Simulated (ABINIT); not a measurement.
# TiZn (Pm-3m) in ABINIT: equation of state

Aim: energy against volume of TiZn in PBE, for its equilibrium volume and stiffness.

Everything below comes from runs of ABINIT 10.8.3 (patched build). Logs are shortened: lines on timing, memory, paths and dates and some standing lists are left out, and cuts for length are marked. The log counts tension as positive stress, the text compression.

**1. Starting point**

It takes space group Pm-3m (No. 221, cubic). Conventional cell: a = 3.124 Å, b = 3.124 Å, c = 3.124 Å, α = 90.00°, β = 90.00°, γ = 90.00°. Zn (site symmetry m-3m) is surrounded by 8 Ti at 2.71 Å. Around Ti (site symmetry m-3m) lie 8 Zn at 2.71 Å.

The cell comes from a database or a generator and needn't be the stable form of this composition.

**2. Equation of state, PBE**

Contents of run.abi:

```
ndtset 7
getwfk -1
scalecart1 3*0.9795861087
scalecart2 3*0.9864848297
scalecart3 3*0.9932883884
scalecart4 3*1.0000000000
scalecart5 3*1.0066227096
scalecart6 3*1.0131594038
scalecart7 3*1.0196128224

pp_dirpath "./"
pseudos "Zn.GGA_PBE-JTH.xml, Ti.GGA_PBE-JTH.xml"

acell 3.12374757 3.12374757 3.12374757 Angstrom
rprim
     1.0000000000     0.0000000000     0.0000000000
     0.0000000000     1.0000000000     0.0000000000
     0.0000000000     0.0000000000     1.0000000000
ntypat 2
znucl 30 22
natom 2
typat 1 2
xred
     0.0000000000     0.0000000000     0.0000000000
     0.5000000000     0.5000000000     0.5000000000

ecut 22.0
pawecutdg 44.0

kptopt 1
ngkpt 9 9 9
nshiftk 1
shiftk 0.0 0.0 0.0

ixc 11

nband 16
occopt 3
tsmear 0.05 eV

nstep 100
tolvrs 1.0e-9

iomode 3
prtwf 1
prtden 0
prteig 0
prtebands 0
enunit 1
```

Potentials or basis: JTH PAW PBE v2.0.

Run with:

```console
abinit run.abi > log 2>&1
```

run.abo:

```text
.Version 10.8.3 of ABINIT
 DATASET    1 : space group Pm -3 m (#221); Bravais cP (primitive cubic)
================================================================================
 Values of the parameters that define the memory need for DATASET  1.
     intxc =       0    ionmov =       0      iscf =      17    lmnmax =      18
     lnmax =       6     mgfft =      27  mpssoang =       3    mqgrid =    3001
     natom =       2  nloc_mem =       2    nspden =       1   nspinor =       1
    nsppol =       1      nsym =      48    n1xccc =       1    ntypat =       2
    occopt =       3   xclevel =       2
       mpw =         963          nfft =       19683          nkpt =          35
 PAW method is used; the additional fine FFT grid is defined by:
   mgfftf=        36    nfftf =     46656
================================================================================
================================================================================
[... 71 lines left out ...]
 DATASET    7 : space group Pm -3 m (#221); Bravais cP (primitive cubic)
================================================================================
 Values of the parameters that define the memory need for DATASET  7.
     intxc =       0    ionmov =       0      iscf =      17    lmnmax =      18
     lnmax =       6     mgfft =      27  mpssoang =       3    mqgrid =    3001
     natom =       2  nloc_mem =       2    nspden =       1   nspinor =       1
    nsppol =       1      nsym =      48    n1xccc =       1    ntypat =       2
    occopt =       3   xclevel =       2
       mpw =        1089          nfft =       19683          nkpt =          35
 PAW method is used; the additional fine FFT grid is defined by:
   mgfftf=        36    nfftf =     46656
================================================================================
================================================================================

--------------------------------------------------------------------------------
------------- Echo of variables that govern the present computation ------------
--------------------------------------------------------------------------------
 -outvars: echo values of preprocessed input variables --------
            acell      5.9030273938E+00  5.9030273938E+00  5.9030273938E+00 Bohr
              amu      6.53900000E+01  4.78800000E+01
             ecut      2.20000000E+01 Hartree
           enunit           1
           getwfk          -1
              ixc          11
           jdtset        1    2    3    4    5    6    7
         kptrlatt        9    0    0      0    9    0      0    0    9
          kptrlen1     5.20427127E+01
          kptrlen2     5.24092228E+01
          kptrlen3     5.27706771E+01
          kptrlen4     5.31272465E+01
          kptrlen5     5.34790929E+01
          kptrlen6     5.38263694E+01
          kptrlen7     5.41692218E+01
            natom           2
            nband          16
           ndtset           7
            ngfft          27      27      27
          ngfftdg          36      36      36
             nkpt          35
            nstep         100
             nsym          48
[... 67 lines left out ...]
 chkinp: Checking input parameters for consistency, jdtset=   1.

 chkinp: Checking input parameters for consistency, jdtset=   2.
[... 40 lines left out ...]
 getcut: wavevector=  0.0000  0.0000  0.0000  ngfft=  36  36  36
         ecut(hartree)=     44.000   => boxcut(ratio)=   2.08494

--- Pseudopotential description ------------------------------------------------
- pspini: atom type   1  psp file is ./Zn.GGA_PBE-JTH.xml
 Pseudopotential format is: paw10
 basis_size (lnmax)=  6 (lmn_size= 18), orbitals=   0   0   1   1   2   2
 Spheres core radius: rc_sph= 2.30769763
 Shapefunction is SIN type: shapef(r)=[sin(pi*r/rshp)/(pi*r/rshp)]**2
 Radius for shape functions =  1.80965103
 Compensation charge density is not taken into account in XC energy/potential

- pspini: atom type   2  psp file is ./Ti.GGA_PBE-JTH.xml
 Pseudopotential format is: paw10
 basis_size (lnmax)=  6 (lmn_size= 18), orbitals=   0   0   1   1   2   2
 Spheres core radius: rc_sph= 2.30802695
 Shapefunction is BESSEL type: shapef(r,l)=aa(1,l)*jl(q(1,l)*r)+aa(2,l)*jl(q(2,l)*r)
 Radius for shape functions =  2.01037111
 Compensation charge density is not taken into account in XC energy/potential

   8.09789994E+02                                ecore*ucvol(ha*bohr**3)
--------------------------------------------------------------------------------

[... 1256 lines left out ...]
-Cartesian components of stress tensor (GPa)         [Pressure= -3.9895E+00 GPa]
- sigma(1 1)=  3.98945429E+00  sigma(3 2)=  0.00000000E+00
- sigma(2 2)=  3.98945429E+00  sigma(3 1)=  0.00000000E+00
- sigma(3 3)=  3.98945429E+00  sigma(2 1)=  0.00000000E+00

== END DATASET(S) ==============================================================
================================================================================

 -outvars: echo values of variables after computation  --------
            acell      5.9030273938E+00  5.9030273938E+00  5.9030273938E+00 Bohr
           etotal1    -1.2297287676E+02
           etotal2    -1.2297423480E+02
           etotal3    -1.2297516234E+02
           etotal4    -1.2297570204E+02
           etotal5    -1.2297589578E+02
           etotal6    -1.2297577660E+02
           etotal7    -1.2297537290E+02
            fcart1    -0.0000000000E+00 -0.0000000000E+00 -0.0000000000E+00
                      -0.0000000000E+00 -0.0000000000E+00 -0.0000000000E+00
            fcart2    -0.0000000000E+00 -0.0000000000E+00 -0.0000000000E+00
                      -0.0000000000E+00 -0.0000000000E+00 -0.0000000000E+00
            fcart3    -0.0000000000E+00 -0.0000000000E+00 -0.0000000000E+00
                      -0.0000000000E+00 -0.0000000000E+00 -0.0000000000E+00
            fcart4    -0.0000000000E+00 -0.0000000000E+00 -0.0000000000E+00
                      -0.0000000000E+00 -0.0000000000E+00 -0.0000000000E+00
            fcart5    -0.0000000000E+00 -0.0000000000E+00 -0.0000000000E+00
                      -0.0000000000E+00 -0.0000000000E+00 -0.0000000000E+00
[... 38 lines left out ...]
                       0.0000000000E+00  0.0000000000E+00  0.0000000000E+00
           xangst1     0.0000000000E+00  0.0000000000E+00  0.0000000000E+00
                       1.5299898633E+00  1.5299898633E+00  1.5299898633E+00
           xangst2     0.0000000000E+00  0.0000000000E+00  0.0000000000E+00
                       1.5407647948E+00  1.5407647948E+00  1.5407647948E+00
           xangst3     0.0000000000E+00  0.0000000000E+00  0.0000000000E+00
                       1.5513910948E+00  1.5513910948E+00  1.5513910948E+00
           xangst4     0.0000000000E+00  0.0000000000E+00  0.0000000000E+00
                       1.5618737850E+00  1.5618737850E+00  1.5618737850E+00
           xangst5     0.0000000000E+00  0.0000000000E+00  0.0000000000E+00
                       1.5722176215E+00  1.5722176215E+00  1.5722176215E+00
           xangst6     0.0000000000E+00  0.0000000000E+00  0.0000000000E+00
                       1.5824271128E+00  1.5824271128E+00  1.5824271128E+00
           xangst7     0.0000000000E+00  0.0000000000E+00  0.0000000000E+00
                       1.5925065382E+00  1.5925065382E+00  1.5925065382E+00
             xred      0.0000000000E+00  0.0000000000E+00  0.0000000000E+00
                       5.0000000000E-01  5.0000000000E-01  5.0000000000E-01
 Calculation completed.
```

It took 2.7 min on 1 thread of Arm Neoverse V1, shared host; peak memory 0.14 GiB.

What came out:

```
Equilibrium volume                      : 15.58 Å³/atom
Bulk modulus                            : 113 GPa
Pressure derivative of the bulk modulus : 4.3
```

Energy against volume, from the lowest point:
| volume (Å³/atom) | energy (meV/atom) |
| --- | --- |
| 14.326 | 41.08 |
| 14.631 | 22.60 |
| 14.936 | 9.98 |
| 15.240 | 2.64 |
| 15.545 | 0.00 |
| 15.850 | 1.62 |
| 16.155 | 7.11 |

Caveat: pressures at fixed basis lie under the slope of the energies.
